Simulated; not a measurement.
# SbSI: further runs on the relaxed cell

One table from this session's results is given with a row withheld; the runs are named, their logs left out.

Computed with an electronic-structure code (DFT PBE+D3(BJ), scalar-relativistic, plane waves, PAW, unless a step's input says otherwise).

### The starting structure

The structure is orthorhombic, space group Pnma (No. 62). Conventional cell: a = 8.443 Å, b = 4.059 Å, c = 10.107 Å, α = 90.00°, β = 90.00°, γ = 90.00°. Sb (site symmetry m) is surrounded by 3 S at 2.51 to 2.69 Å and 2 I at 3.12 Å. Around S (site symmetry m) lie 3 Sb at 2.51 to 2.69 Å. I (site symmetry m) has 2 Sb at 3.12 Å as nearest neighbours.

Structure file:

```
CELL_PARAMETERS angstrom
8.44279 0.00000 0.00000
0.00000 4.05901 0.00000
0.00000 0.00000 10.10667
ATOMIC_POSITIONS crystal
Sb 0.12525 0.25000 0.87636
Sb 0.87475 0.75000 0.12364
Sb 0.62525 0.25000 0.62364
Sb 0.37475 0.75000 0.37636
S 0.84227 0.25000 0.95161
S 0.15773 0.75000 0.04839
S 0.34227 0.25000 0.54839
S 0.65773 0.75000 0.45161
I 0.50954 0.25000 0.17068
I 0.49046 0.75000 0.82932
I 0.00954 0.25000 0.32932
I 0.99046 0.75000 0.67068
```

This cell was relaxed beforehand with the same method: volume 28.86 Å³/atom, gap on the mesh 1.58 eV.

Set-up of the first run:

File input.yaml:

```yaml
crystal:
  lattice:
    - [8.3575037981, 0.0, 0.0]
    - [0.0, 4.0180029748, 0.0]
    - [0.0, 0.0, 10.0045750913]
  atoms:
    - { symbol: Sb, position: [0.1252500951, 0.25, 0.8763573957] }
    - { symbol: Sb, position: [0.8747499049, 0.75, 0.1236426043] }
    - { symbol: Sb, position: [0.6252500951, 0.25, 0.6236426043] }
    - { symbol: Sb, position: [0.3747499049, 0.75, 0.3763573957] }
    - { symbol: S, position: [0.8422700719, 0.25, 0.9516148204] }
    - { symbol: S, position: [0.1577299281, 0.75, 0.0483851796] }
    - { symbol: S, position: [0.3422700719, 0.25, 0.5483851796] }
    - { symbol: S, position: [0.6577299281, 0.75, 0.4516148204] }
    - { symbol: I, position: [0.5095359534, 0.25, 0.1706832367] }
    - { symbol: I, position: [0.4904640466, 0.75, 0.8293167633] }
    - { symbol: I, position: [0.0095359534, 0.25, 0.3293167633] }
    - { symbol: I, position: [0.9904640466, 0.75, 0.6706832367] }
basis:
  ecutwfc: 420
kpoints:
  mp_grid: { grid: [4, 8, 4] }
hamiltonian:
  xc: pbe
  dispersion: d3bj
scf:
  occupations: { method: gaussian, width: 0.02 }
output:
  forces: true
  stress: true
  eigenvalues: true
relax:
  adjacent_minimum: "off"
  f_tol: 0.01
  max_steps: 30
  cell: { stress_tol: 0.1, fix: [volume] }
```

Launch:

```bash
> dft run input.yaml --threads 4 --pin off --max-ram 10240MiB --backend cpu --events-out ev --progress --plain --runs-dir out
```

Among the steps run: The cell scaled to 0.97 of its volume; The cell scaled to 1.03 of its volume; The cell scaled to 0.94 of its volume; Volume × 1.06; Volume × 0.91; Volume × 1.10; The cell scaled to 0.88 of its volume.

One table of the session follows, with a row left open; its other results are not shown here.

It belongs to the step «Equation of state». 

```
volume (Å³/atom)  energy above the lowest point (meV/atom)  pressure (GPa)  gap on the mesh (eV)
          25.399                                      38.8            4.21                  1.30
          26.265                                      20.0            2.78                  1.39
          27.131                                       8.2            1.66                  1.49
          27.997                                         ?               ?                     ?
          28.862                                       0.0            0.02                  1.58
          29.728                                       1.5           -0.54                  1.59
          30.594                                       5.5           -0.95                  1.60
          31.749                                      13.6           -1.30                  1.61
```

Estimate the missing values for volume (Å³/atom) = 27.997.

Worked estimate for «energy above the lowest point (meV/atom)». A straight line through the neighbours (27.131, 8.2) and (28.862, 0.0) gives 8.2 + (0.0 − 8.2) × (27.997 − 27.131) / (28.862 − 27.131) = 4.1; a parabola fitted to 4 rows on both sides gives 1.9.

The run gave: energy above the lowest point (meV/atom): 1.9; pressure (GPa): 0.75; gap on the mesh (eV): 1.57. In «energy above the lowest point (meV/atom)» the line misses by +2.2 and the parabola by 0.0.

Wall time of the runs with 12 atoms in the input, where recorded: PBE+D3(BJ) fixed-volume relaxation (7 runs), 2.7 to 3.2 min each; PBE+D3(BJ) cell relaxation, 2.9 min. They ran on 4 threads of Arm Neoverse V1. The times give a sense of scale, and aren't a controlled comparison. The hosts were shared, so the times are rough. The program was a development build.
